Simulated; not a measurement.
# PtS2 (P-3m1) in the unnamed code: notebook

The runs below take PtS2 through relaxation of cell and atoms, with HSE06, PBE0.

All numbers are computed with the unnamed code; they aren't measurements. Logs are shortened: lines on timing, memory, paths and dates and some standing lists are left out, and cuts for length are marked.

## (1) The crystal as given

Symmetry: P-3m1, No. 164, trigonal system. The conventional cell has a = 3.543 Å, b = 3.543 Å, c = 5.039 Å, α = 90.00°, β = 90.00°, γ = 120.00°. Around Pt (site symmetry -3m) lie 6 S at 2.34 Å. S (site symmetry 3m) has 3 Pt at 2.34 Å as nearest neighbours.

## (2) Relaxation of cell and atoms, HSE06

input reads:

```
crystal:
  lattice:
    - [3.5432, 0.0, 0.0]
    - [-1.7716, 3.0685012107, 0.0]
    - [0.0, 0.0, 5.0388]
  atoms:
    - { symbol: Pt, position: [0.0, 0.0, 0.0] }
    - { symbol: S, position: [0.6666666667, 0.3333333333, 0.773] }
    - { symbol: S, position: [0.3333333333, 0.6666666667, 0.227] }
hamiltonian:
  xc: hse06
  pseudopotentials: { kind: paw }
kpoints:
  mp_grid: { grid: [6, 6, 4] }
scf:
  occupations: { method: fermi_dirac, width: 0.05 }
output:
  forces: true
  stress: true
  eigenvalues: true
  write_density: true
  write_potential: true
  elf: true
  volumetric_format: npy
relax:
  f_tol: 0.01
  max_steps: 40
  cell: { stress_tol: 0.05 }
```

Potentials or basis: unnamed-code PAW.

The program printed:

```text
GPUs: using 1 of 1 available (devices: 1).
Engine: dft, x86_64-unknown-linux-gnu
Pseudopotentials: kind: paw
Pseudopotential: Pt, paw, valence charge 18, recommended cutoff 420 eV (normal), Pt.paw
Pseudopotential: S, paw, valence charge 6, recommended cutoff 420 eV (normal), S.paw
Functional definition: HSE06
  parameter a = 0.25
  parameter omega = 0.11/bohr
  exchange = pbe_x - a*pbe_x_sr(omega) + a*exact_x_sr(omega)
  correlation = pbe_c
device memory: the entry about to start is reckoned to put 0.6 GiB on a device that reports 54.0 GiB free (of which the cap on the GPU budget leaves the run 18.0 GiB)
GPU FFT provider: cuFFT
GPU libraries: cuBLAS 13.8.2, cuFFT 12.4.0, cuSOLVER 12.3.4
Crystal: 3 atoms, lattice volume = 54.783 Å³
Basis set: ecut = 420 eV, 1043 PW (Γ), exchange–correlation on 48×48×72 points (8 copies of the dense FFT grid, shifted against one another)
Bands: 19, of which v1, the nominal top of the filled ones, is band 15 counted from 1 (14 counted from 0)
Symmetry: 12 space group operations
Space group: P-3m1 (ITA 164), of the structure as read, at distance tolerance 3.8e-5 Å
k-points: 24 of 144
Non-local potential: Pt, projectors of the file, l = 0: 3, l = 1: 2, l = 2: 2, l = 3: 1
Non-local potential: S, projectors of the file, l = 0: 2, l = 1: 2, l = 2: 2
PAW form: soft (Blöchl's): semilocal exchange-correlation on the pseudo side does not see the compensation charge
PAW frozen core: Pt, regenerated for the run's functional, and the local potential with it (the file was generated under x = pbe(κ = 0.804, μ = 0.2195149727645171), c = pbe(β = 0.06672455060314922))
PAW frozen core: S, regenerated for the run's functional, and the local potential with it (the file was generated under x = pbe(κ = 0.804, μ = 0.2195149727645171), c = pbe(β = 0.06672455060314922))
PAW one-centre angular grid: Pt, 590 points (default); XC on 64 Gauss nodes
PAW one-centre angular grid: S, 110 points (default); XC on 64 Gauss nodes
Initial density: superposition of atomic densities (neutral atoms: chi_scale 0, normalization atom), corrected by the library's trained network
Initial wavefunctions: pseudopotential atomic-orbital guess
GPU buffer pool allocated for 20736 grid points (all kernels)
GPU transforms: local potential and band sums: pruned to the plane-wave sphere, on 24×24×36
Functional: x = pbe(κ = 0.804, μ = 0.2195149727645171), c = pbe(β = 0.06672455060314922), warm-up for x = pbe(κ = 0.804, μ = 0.2195149727645171) + 0.25 (exact − pbe) at short range (hse, ω = 0.20786987370883472 Å⁻¹), c = pbe(β = 0.06672455060314922); HSE06 as pw.x's `hse` composes it (authors' and Libxc's form: `xc: wpbeh`)
SCF iter   1: F=—  HF=-14328.057633 eV  |F-HF|=—  |Δ(HF+E_count)|=         —  Δρ=5.03e-3  dr2=1.22e-2  ethr=1.77e-3  ⟨swp⟩=9.5  Hψ=2020  notcnv=0
preconditioner: auto → none  [insulator: Δε(μ)=0.985 eV  Ē_g=9.968 eV  σ=0.050 eV  W_gap=1.00  n_scr=20 (ndim 8)  ℏωp=23.5 eV  f_vac=0.021  D(μ)=0.00/eV (n_scr^D=0)]
SCF iter   2: F=—  HF=-14328.056596 eV  |F-HF|=—  |Δ(HF+E_count)|=   1.04e-3  Δρ=2.63e-3  dr2=6.00e-3  ethr=4.08e-5  ⟨swp⟩=4.7  Hψ=1382  notcnv=0  defer=8
SCF iter   3: F=—  HF=-14328.055767 eV  |F-HF|=—  |Δ(HF+E_count)|=   8.30e-4  Δρ=1.52e-3  dr2=1.12e-3  ethr=2.00e-5  ⟨swp⟩=3.1  Hψ=1032  notcnv=0  defer=1
iter 4 solved again at ethr=3.18e-7 eV; its pass at ethr=3.74e-6 eV (dr2=9.54e-5 eV) is discarded
SCF iter   4: F=—  HF=-14328.055757 eV  |F-HF|=—  |Δ(HF+E_count)|=   9.35e-6  Δρ=6.41e-4  dr2=9.40e-5  ethr=3.18e-7  ⟨swp⟩=2.2  Hψ=1675  notcnv=0  defer=1
SCF iter   5: F=—  HF=-14328.055860 eV  |F-HF|=—  |Δ(HF+E_count)|=   1.03e-4  Δρ=1.28e-4  dr2=2.65e-6  ethr=3.13e-7  ⟨swp⟩=3.0  Hψ=948  notcnv=0
SCF iter   6: F=—  HF=-14328.055869 eV  |F-HF|=—  |Δ(HF+E_count)|=   8.73e-6  Δρ=2.44e-5  dr2=1.50e-7  ethr=8.84e-9  ⟨swp⟩=3.0  Hψ=1071  notcnv=0
SCF iter   7: F=—  HF=-14328.055869 eV  |F-HF|=—  |Δ(HF+E_count)|=   3.03e-7  Δρ=2.71e-6  dr2=4.91e-9  ethr=5.01e-10  ⟨swp⟩=3.0  Hψ=1028  notcnv=0
SCF iter   8: F=—  HF=-14328.055869 eV  |F-HF|=—  |Δ(HF+E_count)|=   4.20e-9  Δρ=6.62e-7  dr2=2.28e-10  ethr=1.64e-11  ⟨swp⟩=3.8  Hψ=1094  notcnv=0
SCF iter   9: F=-14328.055869 eV  HF=-14328.055869 eV  |F-HF|=2.18e-11  |Δ(HF+E_count)|=  1.09e-10  Δρ=1.76e-7  dr2=2.60e-11  ethr=1.00e-12  ⟨swp⟩=3.0  Hψ=944  notcnv=0
SCF 1 converged in 9 iterations: F = -14328.055869 eV  dr2 = 2.60e-11
device memory: the entry about to start is reckoned to put 1.2 GiB on a device that reports 53.9 GiB free (of which the cap on the GPU budget leaves the run 18.0 GiB)
GPU FFT provider: cuFFT
[... 864 lines left out ...]
SCF iter   4: F=—  HF=-14331.548258 eV  |F-HF|=—  |Δ(HF+E_count)|=   1.56e-7  Δρ=6.04e-6  dr2=4.77e-8  ethr=5.18e-11  ⟨swp⟩=5.9  Hψ=1479  notcnv=0  defer=26  recentre
SCF iter   5: F=—  HF=-14331.548258 eV  |F-HF|=—  |Δ(HF+E_count)|=   3.33e-8  Δρ=1.66e-6  dr2=1.85e-9  ethr=5.18e-11  ⟨swp⟩=3.9  Hψ=1093  notcnv=0  defer=6
iter 6 solved again at ethr=1.00e-12 eV; its pass at ethr=6.14e-12 eV (dr2=5.64e-11 eV) is discarded
SCF iter   6: F=—  HF=-14331.548258 eV  |F-HF|=—  |Δ(HF+E_count)|=   2.01e-8  Δρ=4.51e-7  dr2=6.40e-11  ethr=1.00e-12  ⟨swp⟩=2.0  Hψ=1760  notcnv=0
SCF iter   7: F=-14331.548258 eV  HF=-14331.548258 eV  |F-HF|=1.09e-11  |Δ(HF+E_count)|=   2.64e-9  Δρ=3.97e-8  dr2=1.02e-11  ethr=1.00e-12  ⟨swp⟩=2.6  Hψ=834  notcnv=0
SCF 52 converged in 7 iterations: F = -14331.548258 eV  dr2 = 1.02e-11
  Residual-converged pass: ⟨swp⟩=4.9  Hψ=1520  notcnv=0  max |occ|·‖R‖ = 9.8e-9 eV (tolerance 1.0e-8 eV)  dr2=1.04e-11  dr2_onsite=7.25e-14  max |Δocc| = 2.1e-21
hybrid outer 1: dexx = +7.906e-7 eV, tail = 1.04e-8 eV
GPU FFT provider: cuFFT
GPU libraries: cuBLAS 13.8.2, cuFFT 12.4.0, cuSOLVER 12.3.4
GPU buffer pool allocated for 25920 grid points (all kernels)
GPU transforms: local potential and band sums: pruned to the plane-wave sphere, on 24×24×45
Exchange kernel: α = 0.2500, screened, ω = 0.2079 Å⁻¹, Wigner–Seitz truncation, v(0) = 1046.1149 eV·Å³, q-mesh 6×6×4, nearest image of the exchange supercell L = 21.16 Å, pair-density grid 18×18×30, without the augmentation charges, whose exchange is taken in its separable form by FFT convolution over the k-point mesh (sized by the pseudopotential files, 24×24×45 at the most), smooth part of the exact exchange by density-matrix convolution in up to 3.63 GiB of GPU memory as planned if the GPU has room (build and FFT work areas not counted)
Frozen-core exchange: fock
SCF iter   1: F=—  HF=-14331.548259 eV  |F-HF|=—  |Δ(HF+E_count)|=         —  Δρ=1.40e-6  dr2=5.52e-10  ethr=1.73e-10  ⟨swp⟩=12.0  Hψ=1587  notcnv=0
preconditioner: auto → none  [insulator: Δε(μ)=2.795 eV  Ē_g=11.153 eV  σ=0.050 eV  W_gap=1.00  n_scr=22 (ndim 8)  ℏωp=20.8 eV  f_vac=0.221  D(μ)=0.00/eV (n_scr^D=0)]
SCF iter   2: F=-14331.548259 eV  HF=-14331.548259 eV  |F-HF|=3.60e-9  |Δ(HF+E_count)|=   3.70e-9  Δρ=4.32e-7  dr2=1.73e-11  ethr=1.32e-12  ⟨swp⟩=3.0  Hψ=928  notcnv=0
SCF 53 converged in 2 iterations: F = -14331.548259 eV  dr2 = 1.73e-11
  Residual-converged pass: ⟨swp⟩=5.0  Hψ=1579  notcnv=0  max |occ|·‖R‖ = 9.6e-9 eV (tolerance 1.0e-8 eV)  dr2=1.76e-11  dr2_onsite=3.54e-12  max |Δocc| = 1.8e-23
hybrid outer 2: dexx = +1.325e-10 eV, tail = 4.59e-11 eV, Δε = 7.58e-5 eV (about 5.06e-6 eV left of the loop's levels), ΔF = 1.10e-5 eV/Å (tail 4.40e-5)
relax step  17: F+E_penalty+E_count = -14331.54825857 eV  Δ(F+E_penalty+E_count) = -5.059e-4 eV  max|allowed force component| = 3.210e-4 eV/Å  Δτ_max = 0.0000 Å  P = -0.012 GPa  Ω = 70.417 Å³  stress off target by 1.54e-2 GPa  SCF on the basis re-selected at this cell (its energy is not comparable with the rows above)  (9 SCF iters)
basis re-selected at this cell: Δ(F+E_penalty+E_count) = -5.059e-4 eV, ΔP = -0.010 GPa vs the last step (what re-selecting the basis moved, of the pressure what is left beyond the Pulay correction that the steps carried, after the strain that the cell walked since its last selection, with what the two solves' SCF thresholds leave and, on support functions, any second-order correction that the steps lacked; it is no measure of the basis error at this ecutwfc). This SCF's stress stands 1.54e-2 GPa from its target on what of the cell is left free (relax.cell.stress_tol is 5.00e-2 GPa) and its largest allowed force component is 3.21e-4 eV/Å (relax.f_tol is 1.00e-2 eV/Å): within both
hybrid SCF converged: 2 outer / 9 inner (+0 warm-up), last move |dexx| = 1.32e-10 eV, tail = 4.59e-11 eV
Stability not checked: this state was not tested for a lower state beside it, because the functional holds exact exchange (a hybrid, or Hartree-Fock), whose exchange loop this test does not read (fock_operator; see scf.lower_state_search)
Free energy (F): -14331.548259 eV
Frozen-core exchange: fock
Harris-Foulkes:  -14331.548259 eV  (|F-HF|=3.60e-9)
Internal energy: -14331.548259 eV  (E = F + TS)
E sigma→0 (E₀):  -14331.548259 eV
Fermi energy:    7.316049 eV
--- Per-component energies (eV) ---
  E_band       = -483.299785
  E_kinetic    = 849.565585
  E_local      = -4400.451434  (includes V_loc(G=0)·N_el)
  E_nonlocal   = 255.854062
  E_hartree    = 1822.367539
  E_xc         = -364.243842
  E_vxc        = -379.850120  (∫ρ·V_xc dr)
  E_exx        = -86.229863  (= α·E_x^exact, valence–valence)
  E_paw        = -10661.805493  (= ΣΔE_a)
  E_vpaw       = -280.693492  (= ΣTr[D̂ρ^β])
  E_aug_tail   = 0.000191  (compensation charges beyond the density's cutoff)
  E_ewald      = -1744.390513
  E_core_change = -2.214490  (= ΣΔE_core)
  E_smearing   = -0.000000  (= −TS)
  E_closure    = -0.000000  (closes the sum)
  Σ components = -14331.548259   (vs F -14331.548259, Δ=3.64e-12)
--- Forces (eV/Å), atoms counted from 1 ---
  atom   1  Pt     0.00000000    -0.00000000     0.00000000
  atom   2  S     -0.00000000     0.00000000     0.00032100
  atom   3  S      0.00000000    -0.00000000    -0.00032100
  max |Σ_I F_I| component: 4.63e-18 eV/Å
--- Stress (GPa, compression-positive) ---
       -0.015448       0.000000       0.000000
        0.000000      -0.015448      -0.000000
        0.000000      -0.000000      -0.005861
  P = ⅓ Tr σ = -0.0123 GPa (-0.123 kbar)
--- Band table (eV; the first three rows and the last of 24) ---
  k-point 0: bands = ["-97.0450", "-49.9471", "-49.9471", "-49.8487", "-9.7707", "-7.1687", "-0.4475", "-0.4475", "-0.3617", "2.1858", "2.1858", "4.5305", "5.5478", "5.6810", "5.6810", "10.0811", "10.0811", "12.4575", "12.9069"]
  k-point 1: bands = ["-97.0450", "-49.9471", "-49.9471", "-49.8487", "-9.7600", "-7.1985", "-0.4471", "-0.4471", "-0.2715", "2.1854", "2.1854", "4.5931", "5.2791", "5.6759", "5.6759", "10.0990", "10.0990", "12.6764", "13.2573"]
  k-point 2: bands = ["-97.0450", "-49.9471", "-49.9471", "-49.8487", "-9.7492", "-7.2282", "-0.4467", "-0.4467", "-0.1780", "2.1851", "2.1851", "4.8225", "4.8497", "5.6709", "5.6709", "10.1171", "10.1171", "12.7758", "14.3598"]
  k-point 23: bands = ["-97.0446", "-49.9622", "-49.9622", "-49.8423", "-7.5763", "-7.5763", "-0.1174", "-0.0898", "-0.0898", "1.9051", "1.9051", "2.5286", "3.3412", "4.7190", "4.7190", "9.0875", "9.0875", "14.5307", "15.4128"]
--- Relaxed structure (14 steps of the walk, 14 accepted, 3 SCFs on fresh bases) ---
  F+E_penalty+E_count = -14331.54825857 eV   max|allowed force component| = 3.210e-4 eV/Å   (the final SCF, on the basis selected at the relaxed cell)
  cell:  # Å, volume = 70.4166 Å³
    - [3.5272235870568798, -1.0185298507091622e-32, -7.671458278829986e-17]
    - [-1.7636117935284399, 3.0546652312189306, 3.8357291394149906e-17]
    - [-1.0909613901360188e-16, -1.2264762649288277e-32, 6.535496118781089]
  atoms:
    - { symbol: Pt, position: [8.112104811296503e-34, 6.864868976853898e-35, -9.467511230722037e-19] }
    - { symbol: S, position: [0.6666666666666666, 0.33333333333333326, 0.8127151406826735] }
    - { symbol: S, position: [0.33333333333333326, 0.6666666666666665, 0.1872848593173263] }
```

It took 4.2 min on 1 × NVIDIA H100 80GB HBM3 with 2 threads of AMD EPYC 7R13 (Zen 3), shared host; peak memory 2.7 GiB.

What came out:

| Property | Result |
| --- | --- |
| Free energy | -14331.5483 eV |
| Relaxed volume | 23.47 Å³/atom |
| Relaxed cell | a = 3.527 Å, b = 3.527 Å, c = 6.535 Å, α = 90.00°, β = 90.00°, γ = 120.00° |
| Space group after relaxing (to 0.05 Å) | P-3m1 (No. 164) |
| Energy gained by relaxing | 45.0 meV/atom |
| Ionic steps | 17 |
| Pressure after relaxing | 0.0 GPa |
| Band gap on the k mesh | 2.79 eV, indirect (least direct gap 2.83 eV) |

The path:
```csv
step,energy change (eV),largest force (eV/Å),volume (Å³)
1,0.0000,0.8858,54.78
2,-0.0850,0.2103,57.56
3,-0.1065,0.0025,60.65
4,-0.1163,0.0614,62.42
5,-0.1166,0.0054,62.30
6,-0.1243,0.0079,62.30
7,-0.1279,0.0058,63.51
8,-0.1321,0.0320,65.98
9,-0.1326,0.0068,66.86
10,-0.1325,0.0137,67.93
11,-0.1326,0.0013,67.80
12,-0.1345,0.0020,67.80
13,-0.1346,0.0011,68.55
14,-0.1346,0.0133,70.00
15,-0.1345,0.0015,70.30
16,-0.1345,0.0003,70.42
17,-0.1350,0.0003,70.42
```

Final structure:
```
CELL_PARAMETERS angstrom
3.52722 0.00000 0.00000
-1.76361 3.05467 0.00000
0.00000 0.00000 6.53550
ATOMIC_POSITIONS crystal
Pt 0.00000 0.00000 0.00000
S 0.66667 0.33333 0.81272
S 0.33333 0.66667 0.18728
```

Caveat: the volume moved by over 15 %; the plane-wave basis is chosen anew once the cell has moved, so the energies of steps on either side of that aren't comparable; spin-orbit coupling is left out, which moves the levels of the heavy elements; this functional lacks dispersion, which binds the layers, so the pressure and a relaxed spacing across them are unreliable, and here the layers came unbound; the PAW data sets come from PBE, with cores solved anew for the run's functional, which leaves a small shift of forces and pressure.

## (3) Relaxation of cell and atoms, PBE0

Edit input of step 2 so:

```diff
@@ -10,3 +10,3 @@
 hamiltonian:
-  xc: hse06
+  xc: pbe0
   pseudopotentials: { kind: paw }
@@ -20,6 +20,2 @@
   eigenvalues: true
-  write_density: true
-  write_potential: true
-  elf: true
-  volumetric_format: npy
 relax:
```

Potentials or basis: unnamed-code PAW.

Run time: 4.2 min. Hardware: 1 × NVIDIA H100 80GB HBM3 with 2 threads of AMD EPYC 7R13 (Zen 3), shared host; peak memory 2.7 GiB.

The run converged. Its results:

* Free energy: -14329.1279 eV
* Relaxed volume: 23.60 Å³/atom
* Relaxed cell: a = 3.526 Å, b = 3.526 Å, c = 6.577 Å, α = 90.00°, β = 90.00°, γ = 120.00°
* Space group after relaxing (to 0.05 Å): P-3m1 (No. 164)
* Energy gained by relaxing: 45.2 meV/atom
* Ionic steps: 17
* Pressure after relaxing: 0.0 GPa
* Band gap on the k mesh: 3.50 eV, indirect (least direct gap 3.54 eV)

The path:
```csv
step,energy change (eV),largest force (eV/Å),volume (Å³)
1,0.0000,0.8918,54.78
2,-0.0846,0.2260,57.47
3,-0.1064,0.0037,60.60
4,-0.1162,0.0699,62.39
5,-0.1166,0.0051,62.29
6,-0.1243,0.0076,62.29
7,-0.1279,0.0055,63.49
8,-0.1322,0.0322,65.96
9,-0.1328,0.0067,66.80
10,-0.1328,0.0185,68.14
11,-0.1329,0.0022,67.94
12,-0.1349,0.0029,67.94
13,-0.1351,0.0018,68.73
14,-0.1350,0.0168,70.37
15,-0.1350,0.0023,70.69
16,-0.1350,0.0004,70.80
17,-0.1356,0.0005,70.80
```

Final structure:
```
Pt S
1.0
     3.52581    0.00000    0.00000
    -1.76291    3.05344    0.00000
     0.00000    0.00000    6.57673
Pt S
1 2
Direct
  0.00000 0.00000 0.00000
  0.66667 0.33333 0.81372
  0.33333 0.66667 0.18628
```

Levels at points of the mesh, in eV from the valence-band top:
| k point | band 13 | band 14 | band 15 | band 16 | band 17 | band 18 |
| --- | --- | --- | --- | --- | --- | --- |
| (0.00, 0.00, 0.00) | -0.42 | -0.25 | -0.25 | 4.86 | 4.86 | 7.21 |
| (0.00, 0.00, -0.50) | -1.14 | -0.26 | -0.26 | 4.90 | 4.90 | 7.56 |
| (0.00, -0.50, 0.00) | -2.30 | -2.20 | -1.79 | 4.46 | 4.72 | 7.48 |
| (0.00, -0.50, -0.50) | -2.29 | -2.28 | -1.52 | 4.62 | 4.64 | 7.27 |

Caveat: the volume moved by over 15 %; the plane-wave basis is chosen anew once the cell has moved, so the energies of steps on either side of that aren't comparable; spin-orbit coupling is left out, which moves the levels of the heavy elements; this functional lacks dispersion, which binds the layers, so the pressure and a relaxed spacing across them are unreliable, and here the layers came unbound; the PAW data sets come from PBE, with cores solved anew for the run's functional, which leaves a small shift of forces and pressure. Zero-point motion and thermal expansion aren't in these numbers.
